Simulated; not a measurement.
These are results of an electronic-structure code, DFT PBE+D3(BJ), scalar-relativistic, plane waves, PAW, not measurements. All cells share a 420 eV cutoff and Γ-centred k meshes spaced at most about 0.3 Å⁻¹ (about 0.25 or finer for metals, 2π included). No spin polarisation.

Each guess is relaxed in cell and atoms at zero pressure, on a coarse mesh first where it starts far from rest and then on a converged one. The steps can't lower the symmetry of the start, but it can rise. Energies are static (0 K, no zero-point motion).

This guess for SnO2 isn't its lowest structure:

```
CELL_PARAMETERS angstrom
2.28793 -3.78000 0.00000
2.28793 3.78000 0.00000
0.00000 0.00000 4.57586
ATOMIC_POSITIONS crystal
Sn 0.00000 0.00000 0.00000
O 0.00000 0.00000 0.50000
O 0.50000 0.50000 0.00000
```

Q: Where does the relaxation end?

A: Cmmm at 26.4 Å³/atom → P4/mmm at 12.7 Å³/atom. Conventional cell: a = 3.150 Å, c = 3.839 Å. Around Sn lie 2 O at 1.92 Å and 4 O at 2.23 Å; O on its first site has 2 Sn at 1.92 Å; O on its second site is surrounded by 4 Sn at 2.23 Å.

```xyz
3
Lattice="3.1498 0.0000 0.0000 0.0000 3.1498 0.0000 0.0000 0.0000 3.8387" Properties=species:S:1:pos:R:3 pbc="T T T"
Sn    0.0000    0.0000    0.0000
O     0.0000    0.0000    1.9193
O     1.5749    1.5749    0.0000
```

Q: How far does this end lie above the lowest form of SnO2 relaxed in the same way, and what is that form?

A: It lies 0.56 eV/atom above the lowest of the 8 forms computed, a structure that the Crystallography Open Database (COD) lists, of the rutile type. Space group P4_2/mnm (No. 136), tetragonal, a = 4.794 Å, c = 3.230 Å. Sn is surrounded by 6 O at 2.08 Å; around O lie 3 Sn at 2.08 Å. That form has 12.4 Å³/atom and a gap of 0.84 eV on its mesh; the guess's end has none. Counting O atoms around Sn (those within 1.25 times the shortest such distance or 1.15 times the sum of covalent radii; a plus sign parts nearer from farther groups), the guess's end has Sn 2+4 and the lowest form has Sn 6. Shaken at random and relaxed again, the guess's end falls into a cell with space group Pmc2_1 (No. 26), 152 meV/atom lower, so it is a saddle point or a shallow minimum.

Kohn–Sham gaps at this level usually fall short of measured ones. The zero gap of P4/mmm may come from the functional, which often closes small gaps. Some types were kept out of the candidates beforehand, so the set may lack a known form.
